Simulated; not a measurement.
How far is PAW off for NbRh₃?

```
CELL_PARAMETERS angstrom
3.85700 0.00000 0.00000
0.00000 3.85700 0.00000
0.00000 0.00000 3.85700
ATOMIC_POSITIONS crystal
Nb 0.00000 0.00000 0.00000
Rh 0.00000 0.50000 0.50000
Rh 0.50000 0.00000 0.50000
Rh 0.50000 0.50000 0.00000
```

Atom numbers follow the list: Nb1, Rh2, Rh3, Rh4.

The cell comes from COD entry 1539040, which wasn't checked; take it as a given geometry.

Levels of theory: DFT, PBE, PAW with the program's default frozen-core files, scalar-relativistic; DFT, PBE, all-electron PAW with datasets made for the crystal, scalar-relativistic; DFT, PBE, all-electron LAPW, scalar-relativistic.

For PAW: a Γ-centred 9×9×9 k mesh, Fermi–Dirac smearing of 0.05 eV, cutoff 420 eV, no spin polarisation. The crystal-made all-electron datasets (AE datasets) take a cutoff of 280 eV at this cell. LAPW targets a basis error of 0.5 meV/atom. The runs share mesh, smearing and spin set-up. Plane-wave (PAW) pressures include the program's estimate of the Pulay term.

Stress and pressure are positive in compression.

Spin–orbit coupling is left out, which moves gradients at and beside heavy atoms by some per cent and at worst by a factor of two.

In a metal, gradients converge slowly with the k mesh: the values move by tens of per cent from one mesh to another, at times in sign, so only the comparison on one mesh counts.

Levels count from the Fermi level.

```
                             quantity     PAW  AE datasets    LAPW
                       pressure (GPa)    7.26         7.26    7.26
       highest filled level at Γ (eV)  -0.561       -0.559  -0.559
         lowest empty level at Γ (eV)   0.462        0.464   0.464
       highest filled level at R (eV)  -2.281       -2.279  -2.279
         lowest empty level at R (eV)   0.546        0.548   0.548
       highest filled level at M (eV)  -0.992       -0.993  -0.993
         lowest empty level at M (eV)   1.025        1.024   1.024
field gradient Vzz at Rh2 (10²¹ V/m²)   -2.65        -2.65       –
```

Cost: 3 timed runs behind this (inputs of 4 atoms) took 20 to 82 s of wall time each, on one thread (processor not recorded). The program was a development build.
